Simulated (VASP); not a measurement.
Wanted: an ASE script for a VASP 6.6.1 run.

```yaml
Task: single point
Functional: PBE
Potentials_or_basis: VASP PAW PBE potentials, release 64 (Cd, Se, Zn, S)
Cutoff: 500 eV
k_mesh: 8 × 8 × 4
Occupations: gaussian, width 0.1 eV
Spin: no spin polarisation
Further_INCAR_settings: ALGO = Fast; EDIFF = 1.00e-06
```

ZnCdSeS:

```
Cd Se Zn S
1.0
     4.10752    0.00000    0.00000
    -2.05376    3.55722    0.00000
     0.00000    0.00000    6.82765
Cd Se Zn S
1 1 1 1
Cartesian
  0.0000 0.0000 3.5297
  0.0000 2.3715 2.4140
  0.0000 2.3715 6.7560
  0.0000 0.0000 6.0900
```

The cell comes from a database or a generator and needn't be the stable form of this composition.

The input as run:

run.py

```python
from ase.calculators.vasp import Vasp
from ase.dft.bandgap import bandgap
from ase.spacegroup import crystal

atoms = crystal(
    ['Cd', 'Se', 'Zn', 'S'],
    basis=[[0.0, 0.0, 0.51697], [0.3333333333, 0.6666666667, 0.353565], [0.3333333333, 0.6666666667, 0.989503], [0.0, 0.0, 0.891962]],
    spacegroup=156,
    setting=1,
    cellpar=[4.10752288, 4.10752288, 6.827649, 90.0, 90.0, 120.0],
    primitive_cell=True,
)
calc = Vasp(
    directory='calc',
    xc='pbe',
    pp='PBE',
    setups='minimal',
    prec='Accurate',
    encut=500,
    ediff=1e-06,
    ismear=0,
    sigma=0.1,
    lreal=False,
    lasph=True,
    nelm=100,
    algo='Fast',
    isif=2,
    lwave=False,
    lcharg=False,
    kpts=[8, 8, 4],
    gamma=True,
)
atoms.calc = calc

print('energy (eV):', atoms.get_potential_energy())
print('free energy (eV):', atoms.get_potential_energy(force_consistent=True))
print('forces (eV/A):')
print(atoms.get_forces())
print('stress (eV/A^3, Voigt):', atoms.get_stress())
print('Fermi level (eV):', calc.get_fermi_level())
gap, top, bottom = bandgap(calc)
print('band gap (eV):', gap, 'from (spin, k, band)', top, 'to', bottom)
```

Potentials or basis: VASP PAW PBE potentials, release 64 (Cd, Se, Zn, S).

Command:

```sh
$ python run.py
```

It gave:

```yaml
Pressure: -0.2 GPa
Largest_force: 0.035 eV/Å
Band_gap_on_the_k_mesh: 0.58 eV, direct
```

It took 2.3 min on 1 thread of Intel(R) Xeon(R) Platinum 8375C CPU @ 2.90GHz (Ice Lake), on a shared host, peak memory 0.25 GiB.
